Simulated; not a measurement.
**CdTe: a vibration from a frozen displacement**

Level of theory: DFT LDA, scalar-relativistic, plane waves, PAW. The runs took a 420 eV cutoff, a Γ-centred 4×4×4 mesh and Gaussian smearing (0.05 eV). Spin–orbit coupling is left out, which matters for the heavy elements here. No spin polarisation. Energies are free energies at this smearing, counted from the undisturbed cell; pressure is positive in compression.

Zero of the scan (as given, not relaxed at this level; it stands at 0.0 GPa):

```xyz
8
Lattice="6.4100 0.0000 0.0000 0.0000 -6.4100 0.0000 0.0000 0.0000 -6.4100" Properties=species:S:1:pos:R:3 pbc="T T T"
Cd    0.0000   -3.2050   -3.2050
Cd    3.2050    0.0000   -3.2050
Cd    3.2050   -3.2050    0.0000
Cd    0.0000    0.0000    0.0000
Te    4.8075   -4.8075   -4.8075
Te    1.6025   -1.6025   -4.8075
Te    1.6025   -4.8075   -1.6025
Te    4.8075   -1.6025   -1.6025
```

Atom 1 (Cd) is moved by x along the Cartesian unit vector (0.000, 0.000, 1.000); the cell and all other atoms stay fixed. The cell's volume is 263.37 Å³; the moved atoms weigh 112.414 u together and the others 847.642 u. Some rows repeat others by symmetry and weren't run.

```
  x (Å)  ΔE (meV/cell) total force on the moved atoms along the move (eV/Å) pressure (GPa)
-0.3000         227.79                                                1.4926          0.3658
-0.2700         185.11                                                1.3523          0.2911
-0.2400         146.68                                                1.2091          0.2238
-0.2100         112.59                                                1.0634          0.1642
-0.1800          82.90                                                0.9155          0.1123
-0.1500          57.67                                                0.7658          0.0682
-0.1200          36.97                                                0.6145          0.0320
-0.0900          20.82                                                0.4619          0.0037
-0.0600           9.26                                                0.3085         -0.0165
 0.0000           0.00                                                0.0000         -0.0326
 0.0600           9.26                                               -0.3085         -0.0165
 0.0900          20.82                                               -0.4619          0.0037
 0.1200          36.97                                               -0.6145          0.0320
 0.1500          57.67                                               -0.7658          0.0682
 0.1800          82.90                                               -0.9155          0.1123
 0.2100         112.59                                               -1.0634          0.1642
 0.2400         146.68                                               -1.2091          0.2238
 0.2700         185.11                                               -1.3523          0.2911
 0.3000         227.79                                               -1.4926          0.3658
```

Task: What frequency belongs to this motion?

Result: The force constant is k = −dF/dx = 5.142 eV/Å², from the parabola through x = -0.0600, 0 and 0.0600. In every cell the moved atoms swing against the rest, so the mass is μ = m₁m₂/(m₁ + m₂) = 99.251 u, and ν̃ = 521.5 cm⁻¹ × √(|k|/μ) = 119 cm⁻¹. The pattern needn't be a normal mode: ν̃² is then a weighted mean of the squared nonzero frequencies at the zone centre of this cell, taken without macroscopic field, so it lies between the lowest and the highest of them.

Task: How far does the harmonic law reach?

Result: At x = -0.300 Å, kx²/2 = 231.38 meV against the computed 227.79 meV (-1.6 %): the well is still close to harmonic there.

Task: The pressure changes with x². What does that say about the frequency under compression?

Result: With E = k(V)x²/2, k ∝ V^(−2γ) and x scaling with the cell as V^(1/3), P − P0 = −∂E/∂V = (2γ − 2/3) ΔE/V. At x = 0.0900 Å, V(P − P0) = 263.37 × 0.03637 / 160.2 eV = 59.79 meV and ΔE = 20.82 meV, so γ = 1/3 + V(P − P0)/(2ΔE) = 1.77. This is the Grüneisen parameter of the motion under uniform scaling of the cell: shrinking the cell evenly by 1 % in volume raises the frequency by about 1.77 %.

Cost: 10 runs of about 7 core-minutes in all, on Arm Neoverse V1 (shared hosts).